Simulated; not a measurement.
## GaP: the effect of functional

The system is GaP.

```
Ga P
1.0
     3.86716    0.00000    0.00000
    -1.93358    3.34906    0.00000
     0.00000    0.00000    6.37487
Ga P
2 2
Cartesian
  0.0000 2.2327 0.0003
  1.9336 1.1164 3.1878
  0.0000 2.2327 2.3839
  1.9336 1.1164 5.5713
```

Measurements of this composition are mostly on another form, of space group No. 216.

The cell isn't the ideal one: volume scaled by 1.02.

Alike in all runs:

```yaml
Program: an electronic-structure code
Task: single point
Potentials_or_basis: all-electron LAPW, scalar-relativistic
Basis_error_allowed: 0.002 eV/atom
k_mesh: 8 × 8 × 4
Occupations: fermi-dirac, width 0.05 eV
Spin: no spin polarisation
```

```tsv
functional	cutoff	gap on the mesh (eV)	pressure (GPa)
LDA	251 eV (chosen from the basis error)	1.14	-4.2
PBEsol	250 eV (chosen from the basis error)	?	?
r2SCAN	250 eV (chosen from the basis error)	1.68	-1.6
```

Problem. What does the run with functional PBEsol give?

Solution. gap on the mesh 1.23 eV; pressure -2.1 GPa.

A k mesh can miss the band edges.

Wall times with 4 atoms in the input: LDA single point, 19 s; PBEsol single point, 21 s; r2SCAN single point, 24 s. They ran on 2 threads of Arm Neoverse V1. Each time covers all that its run computed. The hosts were shared, and the program was a development build.
